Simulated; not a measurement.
**Cs$_{2}$KMnF$_{6}$: settings compared**

The command:

```bash
dft run input.yaml --threads 1 --pin off --max-ram 2560MiB --backend cpu --events-out ev --progress --plain --runs-dir out
```

input.yaml:

```yaml
crystal:
  lattice:
    - [0.0, 6.141962, 0.0]
    - [6.141962, 0.0, 0.0]
    - [3.070981, 3.070981, -4.5022]
  atoms:
    - { symbol: F, position: [0.218, 0.218, 0.564] }
    - { symbol: F, position: [0.782, 0.782, 0.436] }
    - { symbol: F, position: [0.21, 0.21, 0.0] }
    - { symbol: F, position: [0.21, 0.79, 0.0] }
    - { symbol: F, position: [0.79, 0.79, 0.0] }
    - { symbol: F, position: [0.79, 0.21, 0.0] }
    - { symbol: Cs, position: [0.25, 0.75, 0.5] }
    - { symbol: Cs, position: [0.75, 0.25, 0.5] }
    - { symbol: Mn, position: [0.0, 0.0, 0.0] }
    - { symbol: K, position: [0.5, 0.5, 0.0] }
  symmetry: { tolerance: 0.0003 }
kpoints:
  mp_grid: { grid: [4, 4, 4], shift: [0, 0, 0] }
magnetization:
  spin_polarized: false
scf:
  occupations: { method: fermi_dirac }
hamiltonian:
  pseudopotentials: { kind: paw }
  xc: pbe
basis:
  ecutwfc: 420
output:
  forces: true
  stress: true
  eigenvalues: true
  write_density: true
  write_potential: true
  elf: true
  volumetric_format: npy
```

Origin of the cell: a database entry, scaled a little.

The smearing width isn't typed, so it takes its default of 0.1 eV.

Output of this run (shortened):

```
Pseudopotentials: kind: paw
Pseudopotential: F, paw, valence charge 7, recommended cutoff 420 eV (normal), F.paw
Pseudopotential: Cs, paw, valence charge 9, recommended cutoff 420 eV (normal), Cs.paw
Pseudopotential: Mn, paw, valence charge 15, recommended cutoff 420 eV (normal), Mn.paw
Pseudopotential: K, paw, valence charge 9, recommended cutoff 420 eV (normal), K.paw
Functional definition: PBE
  exchange = pbe_x(kappa = kappa, mu = beta*pi^2/3)
  correlation = pbe_c(beta = beta)
Crystal: 10 atoms, lattice volume = 169.840 Å³
Basis set: ecut = 420 eV, 3327 PW (Γ), exchange–correlation on 90×90×90 points (8 copies of the dense FFT grid, shifted against one another)
Bands: 52, of which v1, the nominal top of the filled ones, is band 42 counted from 1 (41 counted from 0)
Symmetry: 16 space group operations
[… 10 lines left out …]
Initial density: superposition of atomic densities (neutral atoms: chi_scale 0, normalization atom), corrected by the library's trained network
Functional: x = pbe(κ = 0.804, μ = 0.219515), c = pbe(β = 0.066725)
SCF iter   1: F=—  HF=-21636.994011 eV  Δρ=1.11e-3  dr2=9.79e-4  defer=14
SCF iter   2: F=—  HF=-21636.996702 eV  Δρ=3.15e-3  dr2=4.26e-3  defer=15
SCF iter   3: F=—  HF=-21636.996026 eV  Δρ=5.39e-4  dr2=3.27e-4  defer=15
SCF iter   4: F=—  HF=-21636.996021 eV  Δρ=3.33e-4  dr2=2.02e-4  defer=15
SCF iter   5: F=—  HF=-21636.996004 eV  Δρ=2.63e-4  dr2=1.30e-4  defer=15
SCF iter   6: F=—  HF=-21636.995992 eV  Δρ=1.18e-4  dr2=2.57e-5  defer=15
SCF iter   7: F=—  HF=-21636.996125 eV  Δρ=2.61e-5  dr2=9.86e-7  defer=15
SCF iter   8: F=—  HF=-21636.996125 eV  Δρ=8.17e-6  dr2=1.10e-7  defer=15
SCF iter   9: F=-21636.996125 eV  HF=-21636.996125 eV  Δρ=3.02e-6  dr2=1.08e-8
SCF 1 converged in 9 iterations: F = -21636.996125 eV  dr2 = 1.08e-8
SCF converged after 9 iterations
Free energy (F): -21636.996125 eV
Harris-Foulkes:  -21636.996125 eV  (|F-HF|=8.06e-9)
Internal energy: -21636.622213 eV  (E = F + TS)
E sigma→0 (E₀):  -21636.809169 eV
Entropy (-TS):   -0.373913 eV (-37.391 meV/atom)
Fermi energy:    7.458504 eV
--- Per-component energies (eV) ---
  E_band       = -632.230842
  E_kinetic    = 2089.898503
  E_local      = -8373.608266  (includes V_loc(G=0)·N_el)
  E_nonlocal   = 756.002867
  E_hartree    = 3419.236868
  E_xc         = -1080.956883
  E_vxc        = -1183.202836  (∫ρ·V_xc dr)
  E_paw        = -13415.696939  (= ΣΔE_a)
  E_vpaw       = -759.802448  (= ΣTr[D̂ρ^β])
  E_aug_tail   = 0.012356  (compensation charges beyond the density's cutoff)
  E_ewald      = -5031.510718
  E_smearing   = -0.373913  (= −TS)
  Σ components = -21636.996125   (vs F -21636.996125, Δ=0.00e0)
--- Forces (eV/Å), atoms counted from 1 ---
  atom   1  F      0.000000    -0.000000    -0.370118
  atom   2  F      0.000000    -0.000000     0.370118
  atom   3  F      0.808642     0.808642     0.000000
[… 2 lines left out …]
  atom   6  F      0.808642    -0.808642     0.000000
  atom   7  Cs     0.000000     0.000000     0.000000
  atom   8  Cs     0.000000     0.000000    -0.000000
  atom   9  Mn     0.000000     0.000000     0.000000
  atom  10  K      0.000000     0.000000     0.000000
  max |Σ_I F_I| component: 2.22e-16 eV/Å
--- Stress (GPa, compression-positive) ---
        8.100011       0.000000       0.000000
        0.000000       8.100011       0.000000
        0.000000       0.000000       2.187936
  P = ⅓ Tr σ = 6.1293 GPa (61.293 kbar)
```

The same input was run again with these changes:

1. `hamiltonian.hubbard` default → { sites: [{ species: Mn, l: d, u_eff: 1.0 }], double_counting: amf }
2. `kpoints.mp_grid.grid` [4, 4, 4] → [6, 6, 6]; `scf.algorithm` default → density_mixing
3. `scf.eigensolver.kind` default → davidson; `basis.precision` default → f64; `kpoints.mp_grid.shift` [0, 0, 0] → [0.5, 0.5, 0.5]
4. `scf.convergence.dr2_threshold` default → 1.0e-16; `scf.max_iter` default → 100

```json
{"run": "base", "end": "converged", "SCF iterations": "9", "P (GPa)": "6.13", "max force component (eV/Å)": "0.809", "moment (μB)": "–", "ΔE(σ→0) (meV/atom)": "0"}
{"run": "1", "end": "converged", "SCF iterations": "16", "P (GPa)": "6.19", "max force component (eV/Å)": "0.791", "moment (μB)": "–", "ΔE(σ→0) (meV/atom)": "–"}
{"run": "2", "end": "converged", "SCF iterations": "9", "P (GPa)": "6.13", "max force component (eV/Å)": "0.809", "moment (μB)": "–", "ΔE(σ→0) (meV/atom)": "-0.02"}
{"run": "3", "end": "converged", "SCF iterations": "9", "P (GPa)": "6.13", "max force component (eV/Å)": "0.809", "moment (μB)": "–", "ΔE(σ→0) (meV/atom)": "-0.02"}
{"run": "4", "end": "converged", "SCF iterations": "16", "P (GPa)": "6.13", "max force component (eV/Å)": "0.809", "moment (μB)": "–", "ΔE(σ→0) (meV/atom)": "0.00"}
```

Energies are compared only where functional, datasets, charge and starting cell are the same.

Caveats of the base run: no spin polarisation, so a magnetic state may lie lower; the k mesh is coarse if the cell is a metal.

Run 3: the k mesh keeps only part of the crystal's symmetry.

The base run ran for 12 s on 1 thread of Arm Neoverse V1, with other jobs on the host, peak memory 0.47 GiB, from the program's own first density.
